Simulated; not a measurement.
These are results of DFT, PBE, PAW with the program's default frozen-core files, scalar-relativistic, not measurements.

Each compound is held at the geometry listed; prototypes and MP cells needn't be known phases (conventional cell, sites, settings):

BeF2: Fm-3m, a = 4.57 Å, b = 4.57 Å, c = 4.57 Å, α = 90.00°, β = 90.00°, γ = 90.00°; Be 4a (0.000 0.000 0.000), F 8c (0.250 0.750 0.750); fluorite type, relaxed by us; 14×14×14 k mesh, smearing 0.05 eV, no spin
BeBr2: Fm-3m, a = 6.48 Å, b = 6.48 Å, c = 6.48 Å, α = 90.00°, β = 90.00°, γ = 90.00°; Be 4a (0.000 0.000 0.000), Br 8c (0.250 0.750 0.750); fluorite type, relaxed by us; 12×12×12 k mesh, smearing 0.03 eV, no spin
BeI2: Ibam, a = 6.03 Å, b = 11.32 Å, c = 6.04 Å, α = 90.00°, β = 90.00°, γ = 90.00°; Be 4a (0.000 0.000 0.250), I 8j (0.221 0.118 0.000); COD 1526852, reported; 4×5×4 k mesh, smearing 0.01 eV, no spin
BeBr2: Ibam, a = 5.57 Å, b = 10.40 Å, c = 5.54 Å, α = 90.00°, β = 90.00°, γ = 90.00°; Be 4a (0.000 0.000 0.250), Br 8j (0.714 0.615 0.500); COD 1526850, reported; 5×6×5 k mesh, smearing 0.02 eV, no spin

Semilocal functionals give too small gaps and can close them; gaps under 0.4 eV may also close off the mesh.

Spin–orbit coupling is left out, though it moves levels of the heavy atoms by tenths of an eV or more.

Task: Order by the Bader charge on Be, lowest value first.
A. BeBr2 (Ibam)
B. BeBr2 (Fm-3m)
C. BeF2 (Fm-3m)
D. BeI2 (Ibam)

Result: B (+1.47 e), D (+1.56 e), A (+1.64 e), C (+1.80 e).

Time and hardware: 4 timed runs behind this (inputs of 3 to 6 atoms) took 15 to 42 s of wall time each, on 1 to 2 threads of Intel Xeon Platinum 8259CL (Skylake/Cascade Lake), where recorded. Some hosts were shared with other jobs. The program was a development build.
